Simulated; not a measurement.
Crystal: NbIr.

```
CELL_PARAMETERS angstrom
2.85035 0.00000 0.00000
0.00000 2.85035 0.00000
0.00000 0.00000 3.86100
ATOMIC_POSITIONS crystal
Ir 0.00000 0.00000 0.00000
Nb 0.50000 0.50000 0.50000
```

Program: an electronic-structure code. Alike in all runs: task band structure; potentials or basis built-in PAW; cell as given; k mesh 9 × 9 × 7; smearing fermi-dirac 0.05 eV.

Problem. Order these runs on this cell by their pressure, lowest first.
A. level RPBE; spin off; cutoff (eV) 420
B. level r2SCAN; spin off; cutoff (eV) 500
C. level LDA; spin SOC, no magnetisation; cutoff (eV) 420

Solution. C (-7.1 GPa), B (2.6 GPa), A (9.8 GPa).

Caveats: the PAW data sets come from PBE, with cores solved anew for the run's functional, which leaves a small shift of forces and pressure.

Runs at the PBE level aren't shown here.

Timing: 3 timed runs behind this (inputs of 2 atoms) took 2.2 to 16 s of wall time each, on 2 threads of Arm Neoverse V2. The hosts were shared, and the program was a development build.
